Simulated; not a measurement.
How much do the gradients of Cs2H4Pt depend on the method?

Cell: a Materials Project structure (computed, not necessarily an observed phase), atoms as given.

Space group P4_2/mnm (No. 136); a = 6.1908, c = 8.8520 Å.

| site | Wyckoff | site symmetry | x | y | z |
| --- | --- | --- | --- | --- | --- |
| Cs | 4d | -4.. | 0.0000 | 0.5000 | 0.2500 |
| H5 | 4e | 2.mm | 0.5000 | 0.5000 | 0.3135 |
| H9 | 4f | m.2m | 0.3114 | 0.6886 | 0.5000 |
| Pt | 2a | m.mm | 0.5000 | 0.5000 | 0.5000 |

One atom of each set is listed.

First run. The numbers come from a DFT calculation (PBE, plane waves and PAW, scalar-relativistic, 420 eV cutoff, Γ-centred 5×5×4 k-points, Fermi–Dirac smearing 0.05 eV).

```csv
site,V_zz (10²¹ V/m²),η
Cs,3.07,0.00
H5,1.23,0.03
H9,1.23,0.04
Pt,66.9,0.03
```

Second run. The same atoms and settings, except that the functional is r2SCAN and the cutoff is 500 eV.

(1) Given the first result, estimate the second.

Results:

(1) 

| site | V_zz | η | change of V_zz |
| --- | --- | --- | --- |
| Cs | 3.20 | 0.00 | +0.13 |
| H5 | 1.23 | 0.03 | 0.00 |
| H9 | 1.22 | 0.04 | -0.01 |
| Pt | 74.0 | 0.02 | +7.13 |

The largest change of V_zz is on Pt, from 66.9 to 74.0. In per cent, |V_zz| changes by +4 on Cs, -1 on H, +11 on Pt (all sites that start above 0.5).

Spin–orbit coupling is left out, which by the program's warning shifts gradients at and beside heavy atoms such as Pt by some per cent, and by up to a factor of two.
For the second run: With these PAW files V_zz is typically within 2 to 3 % of all-electron values, but misses above 10 % occur on Pt.

Run times: of two timed runs behind this (inputs of 14 atoms), the shorter needed 15 s of wall time and the longer 31 s, on one thread of Intel Xeon 6975P-C (Granite Rapids). Launch command: `dft run input.yaml --threads 1 --pin off --max-ram 2560MiB --backend cpu --events-out ev --progress --plain --runs-dir out`. The hosts were shared with other jobs. The program was a development build.
